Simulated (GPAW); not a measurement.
# GaN (F-43m) in GPAW: a series of runs, part 2 of 2

GPAW 26.7.0. The steps go on from the part before.

## Step 5: Band structure, mBEEF, spin-orbit coupling, no magnetisation

Contents of run.py:

```python
import numpy as np
import spglib
from ase import Atoms
from ase.dft.bandgap import bandgap
from ase.io import read, write
from ase.units import GPa
from gpaw import GPAW, PW
from gpaw.spinorbit import soc_eigenstates

atoms = read('GaN.cif')
cell, positions, numbers = spglib.find_primitive(
    (atoms.cell[:], atoms.get_scaled_positions(), atoms.numbers), symprec=1e-4)
atoms = Atoms(numbers, cell=cell, scaled_positions=positions, pbc=True)

calc = GPAW(mode=PW(800),
            xc='mBEEF',
            kpts={'size': (10, 10, 10), 'gamma': True},
            occupations={'name': 'fermi-dirac', 'width': 0.05},
            nbands=11,
            convergence={'density': 1e-05, 'energy': 1e-05},
            maxiter=150,
            txt='gpaw.txt')
atoms.calc = calc
energy = atoms.get_potential_energy()
forces = atoms.get_forces()
stress = atoms.get_stress()
calc.write('gs.gpw')
write('result.traj', atoms)
print(f'Energy: {energy:.6f} eV')
print('Forces (eV/A):')
print(forces.round(4))
print('Stress (GPa):', (stress / GPa).round(3))
print('Fermi level:', round(calc.get_fermi_level(), 4), 'eV')
print(f'Gap: {bandgap(calc)[0]:.4f} eV, direct: {bandgap(calc, direct=True)[0]:.4f} eV')

path = atoms.cell.bandpath('GXWKGLUWLK,UX', npoints=60, eps=1e-4)
bs_calc = calc.fixed_density(kpts=path, symmetry='off', nbands=19,
                             convergence={'bands': 'CBM+6.0', 'eigenstates': 1e-6}, txt='bands.txt')
bs = bs_calc.band_structure()
bs.write('bs.json')
print(f'Gap on the path: {bandgap(bs_calc)[0]:.4f} eV')

soc = soc_eigenstates(bs_calc, theta=0, phi=0, ignore_xc_potential=True)
np.savetxt('soc_bands.dat', soc.eigenvalues(), fmt='%.4f')
mesh = soc_eigenstates('gs.gpw', theta=0, phi=0, ignore_xc_potential=True)
np.savetxt('soc_mesh.dat', mesh.eigenvalues(), fmt='%.4f')
print('Fermi level with spin-orbit coupling:', round(mesh.fermi_level, 4), 'eV')
```

Contents of GaN.cif:

```cif
data_GaN
_cell_length_a 4.50700122
_cell_length_b 4.50700122
_cell_length_c 4.50700122
_cell_angle_alpha 90.00000000
_cell_angle_beta 90.00000000
_cell_angle_gamma 90.00000000
_space_group_name_H-M_alt 'F-43m'
_space_group_name_Hall 'F -4 2 3'
_space_group_IT_number 216
loop_
_space_group_symop_operation_xyz
'x,y,z'
'y,-x,-z'
'-x,-y,z'
'-y,x,-z'
'x,-y,-z'
'y,x,z'
'-x,y,-z'
'-y,-x,z'
'z,x,y'
'-z,y,-x'
'z,-x,-y'
'-z,-y,x'
'-z,x,-y'
'z,y,x'
'-z,-x,y'
'z,-y,-x'
'y,z,x'
'-x,-z,y'
'-y,z,-x'
'x,-z,-y'
'-y,-z,x'
'x,z,y'
'y,-z,-x'
'-x,z,-y'
'x,y+1/2,z+1/2'
'y,-x+1/2,-z+1/2'
'-x,-y+1/2,z+1/2'
'-y,x+1/2,-z+1/2'
'x,-y+1/2,-z+1/2'
'y,x+1/2,z+1/2'
'-x,y+1/2,-z+1/2'
'-y,-x+1/2,z+1/2'
'z,x+1/2,y+1/2'
'-z,y+1/2,-x+1/2'
'z,-x+1/2,-y+1/2'
'-z,-y+1/2,x+1/2'
'-z,x+1/2,-y+1/2'
'z,y+1/2,x+1/2'
'-z,-x+1/2,y+1/2'
'z,-y+1/2,-x+1/2'
'y,z+1/2,x+1/2'
'-x,-z+1/2,y+1/2'
'-y,z+1/2,-x+1/2'
'x,-z+1/2,-y+1/2'
'-y,-z+1/2,x+1/2'
'x,z+1/2,y+1/2'
'y,-z+1/2,-x+1/2'
'-x,z+1/2,-y+1/2'
'x+1/2,y,z+1/2'
'y+1/2,-x,-z+1/2'
'-x+1/2,-y,z+1/2'
'-y+1/2,x,-z+1/2'
'x+1/2,-y,-z+1/2'
'y+1/2,x,z+1/2'
'-x+1/2,y,-z+1/2'
'-y+1/2,-x,z+1/2'
'z+1/2,x,y+1/2'
'-z+1/2,y,-x+1/2'
'z+1/2,-x,-y+1/2'
'-z+1/2,-y,x+1/2'
'-z+1/2,x,-y+1/2'
'z+1/2,y,x+1/2'
'-z+1/2,-x,y+1/2'
'z+1/2,-y,-x+1/2'
'y+1/2,z,x+1/2'
'-x+1/2,-z,y+1/2'
'-y+1/2,z,-x+1/2'
'x+1/2,-z,-y+1/2'
'-y+1/2,-z,x+1/2'
'x+1/2,z,y+1/2'
'y+1/2,-z,-x+1/2'
'-x+1/2,z,-y+1/2'
'x+1/2,y+1/2,z'
'y+1/2,-x+1/2,-z'
'-x+1/2,-y+1/2,z'
'-y+1/2,x+1/2,-z'
'x+1/2,-y+1/2,-z'
'y+1/2,x+1/2,z'
'-x+1/2,y+1/2,-z'
'-y+1/2,-x+1/2,z'
'z+1/2,x+1/2,y'
'-z+1/2,y+1/2,-x'
'z+1/2,-x+1/2,-y'
'-z+1/2,-y+1/2,x'
'-z+1/2,x+1/2,-y'
'z+1/2,y+1/2,x'
'-z+1/2,-x+1/2,y'
'z+1/2,-y+1/2,-x'
'y+1/2,z+1/2,x'
'-x+1/2,-z+1/2,y'
'-y+1/2,z+1/2,-x'
'x+1/2,-z+1/2,-y'
'-y+1/2,-z+1/2,x'
'x+1/2,z+1/2,y'
'y+1/2,-z+1/2,-x'
'-x+1/2,z+1/2,-y'
loop_
_atom_site_label
_atom_site_type_symbol
_atom_site_symmetry_multiplicity
_atom_site_Wyckoff_symbol
_atom_site_fract_x
_atom_site_fract_y
_atom_site_fract_z
_atom_site_occupancy
Ga1 Ga 4 a 0.0000000000 0.0000000000 0.0000000000 1
N1 N 4 d 0.2500000000 0.2500000000 0.7500000000 1
```

Potentials or basis: GPAW PAW data sets (gpaw-data 1.2.1), pw.

Run with:

```
$ OMP_NUM_THREADS=1 python run.py
```

gpaw.txt:

```text
__  _  _
 | _ |_)|_||  |
 |__||  | ||/\| - 26.7.0

Input parameters:
  mode=PW(ecut=800.0),
  convergence={'density': 1e-05, 'energy': 1e-05},
  kpts=MonkhorstPack(size=(10, 10, 10), gamma=True),
  maxiter=150,
  nbands=11,
  occupations=Occupations(name='fermi-dirac', width=0.05),
  xc=XC(name='mBEEF')

Diagonalizing LCAO Hamiltonian
Converting LCAO to pw mode

                  N

       Ga

Atoms  # Å, Bohr magnetons
|   | symbol |        x |        y |        z |    initial magnetic moments |
|---|--------|----------|----------|----------|-----------------------------|
| 0 |     Ga | 0.000000 | 0.000000 | 0.000000 | ( 0.0000,  0.0000,  0.0000) |
| 1 |      N | 3.380251 | 3.380251 | 3.380251 | ( 0.0000,  0.0000,  0.0000) |

Unit cell  # Å
| periodic |        x |        y |        z |  lengths |    angles |
|----------|----------|----------|----------|----------|-----------|
|      yes | 0.000000 | 2.253501 | 2.253501 | 3.186931 | 60.000000 |
|      yes | 2.253501 | 0.000000 | 2.253501 | 3.186931 | 60.000000 |
|      yes | 2.253501 | 2.253501 | 0.000000 | 3.186931 | 60.000000 |

Number of symmetries: 24
Symmetry operations  # r_c * U_cc + t_c -> r_c
|    | kind |            matrix            |
|----|------|------------------------------|
|  0 |  E   |  1, 0, 0,  0, 1, 0,  0, 0, 1 |
|  1 |  σ   |  1, 0, 0,  0, 0, 1,  0, 1, 0 |
|  2 |  σ   |  1, 0,-1,  0, 1,-1,  0, 0,-1 |
|  3 |  C3  |  1, 0,-1,  0, 0,-1,  0, 1,-1 |
|  4 |  C3  |  1,-1, 0,  0,-1, 1,  0,-1, 0 |
|  5 |  σ   |  1,-1, 0,  0,-1, 0,  0,-1, 1 |
|  6 |  σ   |  0, 1, 0,  1, 0, 0,  0, 0, 1 |
|  7 |  C3  |  0, 1, 0,  0, 0, 1,  1, 0, 0 |
[... 150 lines left out ...]
|iter:   1| |  -93.248248 | +0.06 |       |
|iter:   2| |  -83.873907 | -0.81 | -0.53 |
|iter:   3| |  -83.762415 | -1.49 | -0.66 |
|iter:   4| |  -83.657077 | -1.23 | -0.82 |
|iter:   5| |  -83.765680 | -1.61 | -1.21 |
|iter:   6| |  -83.786087 | -2.77 | -1.56 |
|iter:   7| |  -83.778183 | -2.82 | -1.85 |
|iter:   8| |  -83.778577 | -4.45 | -2.97 |
|iter:   9| |  -83.778598 | -5.34 | -3.26 |
|iter:  10| |  -83.778601c| -6.86 | -3.76 |
|iter:  11| |  -83.778600c| -8.43c| -4.75 |
|iter:  12| |  -83.778600c| -8.05c| -5.22c|

Converged in 12 steps
Energy contributions relative to reference atoms: (reference = -54366.393033)

Energy contributions:
  Kinetic:          35.163061
  Coulomb:         -30.494966
  Zero:              0.138516
  External:          0.000000
  Xc:              -88.585211
  Entropy:          -0.000000
  Spinorbit:         0.000000
  ----------------------------
  Free energy:     -83.778600
  Extrapolated:    -83.778600

dipole moment: (-10.234154, -10.234154, -10.234154)  # |e|*Ang

Fermi level: 6.866
Eigenvalues  # (at kpt = [0.000, 0.000, 0.000])
| band index |      eig [eV] | occ [0-2] |
|------------|---------------|-----------|
|          0 |       -10.944 |     2.000 |
|          1 |         5.799 |     2.000 |
|          2 |         5.799 |     2.000 |
|          3 |         5.799 |     2.000 |
|          4 |         8.051 |     0.000 |
|          5 |        16.839 |     0.000 |
|          6 |        16.839 |     0.000 |
|          7 |        16.839 |     0.000 |
|          8 |        24.601 |     0.000 |
|          9 |        24.604 |     0.000 |
|         10 |        24.656 |     0.000 |

Gap: 2.252 eV
Transition (v -> c):
  (s=0, k=0, n=3, [0.00, 0.00, 0.00]) -> (s=0, k=0, n=4, [0.00, 0.00, 0.00])
No difference between direct/indirect transitions

Forces  # eV/Ang
|       x |        y |        z |
|---------|----------|----------|
| 0.00000 | -0.00000 | -0.00000 |  # Ga   0
| 0.00000 |  0.00000 |  0.00000 |  # N    1

Stress tensor  # eV/Ang^3
|         x |         y |         z |
|-----------|-----------|-----------|
| -0.033955 |  0.000000 |  0.000000 |
|  0.000000 | -0.033955 |  0.000000 |
|  0.000000 |  0.000000 | -0.033955 |

# Writing to gs.gpw (mode='')
```

bands.txt:

```text
Diagonalizing LCAO Hamiltonian
Converting LCAO to pw mode
convergence criteria:
- Maximum integral of absolute [eigenst]ate change: 1e-06 eV^2 / valence electron
maximum number of iterations: 150

SCF iterations
|iter     | |      energy | eigst |  dens |
|---------|-|-------------|-------|-------|
|iter:   1| |             | +0.36 |       |
[... 64 lines left out ...]
         [0.41071429, 0.41071429, 0.67857143],
         [0.39285714, 0.39285714, 0.71428571],
         [0.375     , 0.375     , 0.75      ],
         [0.625     , 0.25      , 0.625     ],
         [0.59375   , 0.1875    , 0.59375   ],
         [0.5625    , 0.125     , 0.5625    ],
         [0.53125   , 0.0625    , 0.53125   ],
         [0.5       , 0.        , 0.5       ]])),
  maxiter=150,
  nbands=19,
  occupations=Occupations(name='fermi-dirac', width=0.05),
  symmetry=Symmetry(point_group=False, time_reversal=False),
  xc=XC(name='mBEEF')
```

Results:

```yaml
Free_energy: -83.7786 eV
Pressure: 5.4 GPa
Band_gap_on_the_k_mesh: 2.24 eV, direct
Band_gap_along_the_path: 2.24 eV, direct
```

Levels at the corners of the path, in eV from the valence-band top:
```
point  band 4  band 5  band 6  band 7  band 8  band 9  band 10  band 11  band 12
    Γ   -0.02    0.00    0.00    0.00    0.00    2.24     2.24    10.80    10.80
    X   -6.24   -2.71   -2.71   -2.66   -2.66    4.01     4.01     7.35     7.35
    W   -5.70   -3.76   -3.75   -3.56   -3.50    6.97     6.98     9.14     9.15
    K   -5.89   -4.25   -4.20   -2.17   -2.17    5.70     5.70     8.62     8.62
    Γ   -0.02    0.00    0.00    0.00    0.00    2.24     2.24    10.80    10.80
    L   -7.00   -0.99   -0.99   -0.96   -0.96    5.27     5.27     9.70     9.70
    U   -5.89   -4.25   -4.20   -2.17   -2.17    5.70     5.70     8.62     8.62
    W   -5.70   -3.76   -3.75   -3.56   -3.50    6.97     6.98     9.14     9.15
    L   -7.00   -0.99   -0.99   -0.96   -0.96    5.27     5.27     9.70     9.70
    K   -5.89   -4.25   -4.20   -2.17   -2.17    5.70     5.70     8.62     8.62
    U   -5.89   -4.25   -4.20   -2.17   -2.17    5.70     5.70     8.62     8.62
    X   -6.24   -2.71   -2.71   -2.66   -2.66    4.01     4.01     7.35     7.35
```

Caveat: the data sets keep Ga 3d, Li 1s and Be 1s frozen, and some such compounds lay over 1.5 % in volume off other programs; spin-orbit coupling was added after a scalar SCF, so levels and gaps hold it while energy, forces, pressure and moments don't; this program's spin-orbit splittings come out too wide for heavy elements; the PAW data sets were made with another functional, which shifts forces and pressure a little.

## Step 6: Equation of state, TPSS

Contents of run.py:

```python
from ase import Atoms
from ase.eos import EquationOfState
from ase.io import Trajectory
from ase.units import GPa
from gpaw import GPAW, PW

atoms = Atoms(['Ga', 'N'],
              cell=[[0.0, 2.2535006075, 2.2535006075],
                    [2.2535006075, 0.0, 2.2535006075],
                    [2.2535006075, 2.2535006075, 0.0]],
              scaled_positions=[[0.0, 0.0, 0.0],
                                [0.25, 0.25, 0.25]],
              pbc=True)

traj = Trajectory('eos.traj', 'w')
volumes, energies = [], []
for x in [0.94, 0.96, 0.98, 1.0, 1.02, 1.04, 1.06]:
    a = atoms.copy()
    a.set_cell(atoms.cell * x**(1 / 3), scale_atoms=True)
    calc = GPAW(mode=PW(800),
                xc='MGGA_X_TPSS+MGGA_C_TPSS',
                kpts={'size': (10, 10, 10), 'gamma': True},
                occupations={'name': 'fermi-dirac', 'width': 0.05},
                nbands=11,
                convergence={'density': 1e-05, 'energy': 1e-05},
                eigensolver='davidson',
                maxiter=150,
                txt=f'eos-{x:.2f}.txt')
    a.calc = calc
    energies.append(a.get_potential_energy(force_consistent=True))
    volumes.append(a.get_volume())
    p = -a.get_stress()[:3].mean() / GPa
    calc.write(f'eos-{x:.2f}.gpw')
    traj.write(a)
    print(f'{x:.2f} {volumes[-1]:10.4f} A^3 {energies[-1]:14.6f} eV {p:9.3f} GPa', flush=True)

v0, e0, B = EquationOfState(volumes, energies, eos='birchmurnaghan').fit()
print(f'V0 = {v0:.4f} A^3, E0 = {e0:.6f} eV, B0 = {B / GPa:.2f} GPa')
```

Potentials or basis: GPAW PAW data sets (gpaw-data 1.2.1), pw.

Run with:

```
$ OMP_NUM_THREADS=1 python run.py
```

Standard output:

```text
__  _  _
 | _ |_)|_||  |
 |__||  | ||/\| - 26.7.0

Input parameters:
  mode=PW(ecut=800.0),
  convergence={'density': 1e-05, 'energy': 1e-05},
  eigensolver=Davidson(niter=2),
  kpts=MonkhorstPack(size=(10, 10, 10), gamma=True),
  maxiter=150,
  nbands=11,
  occupations=Occupations(name='fermi-dirac', width=0.05),
  xc=XC(name='MGGA_X_TPSS+MGGA_C_TPSS')

Diagonalizing LCAO Hamiltonian
Converting LCAO to pw mode

           N
       Ga

Atoms  # Å, Bohr magnetons
|   | symbol |        x |        y |        z |    initial magnetic moments |
|---|--------|----------|----------|----------|-----------------------------|
| 0 |     Ga | 0.000000 | 0.000000 | 0.000000 | ( 0.0000,  0.0000,  0.0000) |
| 1 |      N | 1.103749 | 1.103749 | 1.103749 | ( 0.0000,  0.0000,  0.0000) |

Unit cell  # Å
| periodic |        x |        y |        z |  lengths |    angles |
|----------|----------|----------|----------|----------|-----------|
|      yes | 0.000000 | 2.207498 | 2.207498 | 3.121873 | 60.000000 |
|      yes | 2.207498 | 0.000000 | 2.207498 | 3.121873 | 60.000000 |
|      yes | 2.207498 | 2.207498 | 0.000000 | 3.121873 | 60.000000 |

Number of symmetries: 24
Symmetry operations  # r_c * U_cc + t_c -> r_c
|    | kind |            matrix            |
|----|------|------------------------------|
|  0 |  E   |  1, 0, 0,  0, 1, 0,  0, 0, 1 |
|  1 |  σ   |  1, 0, 0,  0, 0, 1,  0, 1, 0 |
|  2 |  σ   |  1, 0,-1,  0, 1,-1,  0, 0,-1 |
|  3 |  C3  |  1, 0,-1,  0, 0,-1,  0, 1,-1 |
|  4 |  C3  |  1,-1, 0,  0,-1, 1,  0,-1, 0 |
|  5 |  σ   |  1,-1, 0,  0,-1, 0,  0,-1, 1 |
|  6 |  σ   |  0, 1, 0,  1, 0, 0,  0, 0, 1 |
|  7 |  C3  |  0, 1, 0,  0, 0, 1,  1, 0, 0 |
[... 153 lines left out ...]
|iter:   4| |  -22.762319 | -1.85 | -0.52 |
|iter:   5| |  -21.451115 | -0.99 | -0.58 |
|iter:   6| |  -21.302063 | -0.65 | -0.82 |
|iter:   7| |  -23.661845 | -0.56 | -1.12 |
|iter:   8| |  -28.557170 | -0.62 | -0.59 |
|iter:   9| |  -27.248359 | -2.40 | -0.34 |
|iter:  10| |  -20.805891 | +0.14 | -0.34 |
|iter:  11| |  -21.394859 | -1.22 | -0.99 |
|iter:  12| |  -21.142994 | -1.01 | -0.98 |
|iter:  13| |  -21.163805 | -2.73 | -2.01 |
|iter:  14| |  -21.164527 | -3.53 | -2.16 |
|iter:  15| |  -21.164164 | -4.08 | -2.48 |
|iter:  16| |  -21.164197 | -5.20 | -3.33 |
|iter:  17| |  -21.164199c| -6.54 | -3.78 |
|iter:  18| |  -21.164199c| -8.20c| -4.75 |
|iter:  19| |  -21.164199c| -9.17c| -5.17c|

Converged in 19 steps
Energy contributions relative to reference atoms: (reference = -54366.393033)

Energy contributions:
  Kinetic:          43.622710
  Coulomb:         -37.812748
  Zero:              0.161781
  External:          0.000000
  Xc:              -27.135942
  Entropy:          -0.000000
  Spinorbit:         0.000000
  ----------------------------
  Free energy:     -21.164199
  Extrapolated:    -21.164199

dipole moment: (-12.363191, -12.363191, -12.363191)  # |e|*Ang

Fermi level: 8.297
Eigenvalues  # (at kpt = [0.000, 0.000, 0.000])
| band index |      eig [eV] | occ [0-2] |
|------------|---------------|-----------|
|          0 |        -9.704 |     2.000 |
|          1 |         7.084 |     2.000 |
|          2 |         7.084 |     2.000 |
|          3 |         7.084 |     2.000 |
|          4 |         9.178 |     0.000 |
|          5 |        18.150 |     0.000 |
|          6 |        18.150 |     0.000 |
|          7 |        18.150 |     0.000 |
|          8 |        25.562 |     0.000 |
|          9 |        26.055 |     0.000 |
|         10 |        26.128 |     0.000 |

Gap: 2.094 eV
Transition (v -> c):
  (s=0, k=0, n=3, [0.00, 0.00, 0.00]) -> (s=0, k=0, n=4, [0.00, 0.00, 0.00])
No difference between direct/indirect transitions

Stress tensor  # eV/Ang^3
|         x |         y |         z |
|-----------|-----------|-----------|
| -0.179761 | -0.000000 |  0.000000 |
| -0.000000 | -0.179761 | -0.000000 |
|  0.000000 | -0.000000 | -0.179761 |

# Writing to eos-0.94.gpw (mode='')
```

stdout:

```text
0.94    21.5145 A^3     -21.164199 eV    28.801 GPa
0.96    21.9722 A^3     -21.239124 eV    22.485 GPa
0.98    22.4300 A^3     -21.296650 eV    16.804 GPa
1.00    22.8877 A^3     -21.338820 eV    11.700 GPa
1.02    23.3455 A^3     -21.367209 eV     7.114 GPa
1.04    23.8033 A^3     -21.382001 eV     2.971 GPa
1.06    24.2610 A^3     -21.386549 eV    -0.740 GPa
V0 = 24.2071 A^3, E0 = -21.386508 eV, B0 = 191.85 GPa
```

Results:

| Item | Value |
| --- | --- |
| Equilibrium volume | 12.10 Å³/atom (rough: see the caveat) |
| Bulk modulus | 192 GPa (rough) |

Energy against volume, from the lowest point:
| volume (Å³/atom) | energy (meV/atom) |
| --- | --- |
| 10.757 | 111.18 |
| 10.986 | 73.71 |
| 11.215 | 44.95 |
| 11.444 | 23.86 |
| 11.673 | 9.67 |
| 11.902 | 2.27 |
| 12.131 | 0.00 |

Caveat: the data sets keep Ga 3d, Li 1s and Be 1s frozen, and some such compounds lay over 1.5 % in volume off other programs; the minimum lies near or beyond the end of the volumes run; the PAW data sets were made with another functional, which shifts forces and pressure a little.

## Step 7: The runs side by side

| task | level | potentials or basis | spin | older calculator (legacy_gpaw) | eigensolver | band path | band points | spin axis theta (degrees) | V0 of scaled cells (Å³/atom) | B0 (GPa) |
| --- | --- | --- | --- | --- | --- | --- | --- | --- | --- | --- |
| equation of state | optB88-vdW | GPAW PAW data sets (gpaw-data 1.2.1), pw | off | yes | - | - | - | - | - | - |
| equation of state | BLYP+D3(BJ) | PAW data sets generated in the run's folder for this functional, pw | off | - | davidson | - | - | - | 11.99 | 182 |
| equation of state | PBEint | PAW data sets generated in the run's folder for this functional, pw | off | - | - | - | - | - | 11.97 | 193 |
| band structure | mBEEF | GPAW PAW data sets (gpaw-data 1.2.1), pw | SOC, no magnetisation | - | - | GXWKGLUWLK,UX | 60 | 0 | - | - |
| equation of state | TPSS | GPAW PAW data sets (gpaw-data 1.2.1), pw | off | - | davidson | - | - | - | - | - |

Alike in all rows: cell as given; k mesh 10 × 10 × 10; cutoff (eV) 800; smearing fermi-dirac 0.05 eV.

Caveats: the data sets keep Ga 3d, Li 1s and Be 1s frozen, and some such compounds lay over 1.5 % in volume off other programs; the PAW data sets were made with another functional, which shifts forces and pressure a little (some runs); the minimum lies near or beyond the end of the volumes run (some runs); spin-orbit coupling was added after a scalar SCF, so levels and gaps hold it while energy, forces, pressure and moments don't (some runs); this program's spin-orbit splittings come out too wide for heavy elements (some runs).

Total energies depend on the potentials used, so only differences within one code and one set of settings carry meaning.

## Step 8: Against experiment

Step 5. Against the measured gap of GaN, 3.299 eV (direct; 0 K; a printed reference work, textbook), the calculated 2.24 eV is off by -1.05 eV. The value is that of mBEEF, without temperature or zero-point motion. The cell is a database's relaxed one, not the measured one, which moves gaps too.
